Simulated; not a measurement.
# Y2WO6 — 17O NMR of the central transition

Cell: a computed structure from the Materials Project (it need not be an observed phase), atoms as given.

```cif
data_Y2WO6
_symmetry_space_group_name_H-M 'P2/c'
_symmetry_Int_Tables_number 13
_cell_length_a 7.6311
_cell_length_b 5.3452
_cell_length_c 11.3706
_cell_angle_alpha 90.000
_cell_angle_beta 104.505
_cell_angle_gamma 90.000
loop_
_atom_site_label
_atom_site_type_symbol
_atom_site_symmetry_multiplicity
_atom_site_Wyckoff_symbol
_atom_site_fract_x
_atom_site_fract_y
_atom_site_fract_z
Y1 Y 4 g 0.2033 0.1867 0.5779
Y2 Y 2 e 0.0000 0.2611 0.2500
Y4 Y 2 f 0.5000 0.3175 0.2500
W W 4 g 0.2780 0.7459 0.3863
O13 O 4 g 0.6341 0.8464 0.9521
O14 O 4 g 0.1501 0.4743 0.4299
O16 O 4 g 0.7109 0.0154 0.2283
O19 O 4 g 0.5096 0.6426 0.3870
O23 O 4 g 0.7867 0.4614 0.7717
O24 O 4 g 0.0627 0.0403 0.8963
```

One atom of each set is listed.

Method: Kohn–Sham DFT, PBE, plane waves and PAW, scalar-relativistic, 420 eV cutoff, Γ-centred 3×4×2 k-points, Fermi–Dirac smearing 0.02 eV.

17O has I = 5/2 and Q = -25.58 mb (Pyykkö 2018); at 18.8 T its Larmor frequency is ν₀ = 108.6 MHz. Only the quadrupole interaction is simulated: positions count from each site's isotropic chemical shift, and J coupling is left out, as are shift anisotropy and dipolar coupling, which fast spinning averages.

(1) Simulate the second-order pattern (fast magic-angle spinning, Gaussian broadening 0.05 kHz) of site O16 (1 W at 1.96 Å, 3 Y at 2.34–2.53 Å).

Results:

(1) The calculation gives C_Q = -2.34 MHz and η = 0.76, so ν_Q = 0.352 MHz and the centre of gravity lies at -3.34 ppm (-0.362 kHz).

(offset (kHz), height): (-0.8767, 0), (-0.8470, 2), (-0.8173, 7), (-0.7875, 9), (-0.7578, 13), (-0.7281, 20), (-0.6984, 23), (-0.6687, 24), (-0.6390, 26), (-0.6092, 27), (-0.5795, 29), (-0.5498, 31), (-0.5201, 35), (-0.4904, 43), (-0.4607, 72), (-0.4309, 100), (-0.4012, 94), (-0.3715, 90), (-0.3418, 93), (-0.3121, 82), (-0.2823, 67), (-0.2526, 57), (-0.2229, 51), (-0.1932, 47), (-0.1635, 43), (-0.1338, 41), (-0.1040, 38), (-0.0743, 36), (-0.0446, 33), (-0.0149, 22), (0.0148, 6), (0.0445, 0)

Without spin–orbit coupling the gradients at and beside W can be off by some per cent, at some sites by more.

The run took 2.1 min of wall time (2.1 min of CPU time) and 1.2 GiB at its peak, on 1 thread of Arm Neoverse V2 (aarch64; 28 cores open to the job, memory cap 3.0 GiB, no GPU), a shared host with a load of 0.4 a core.
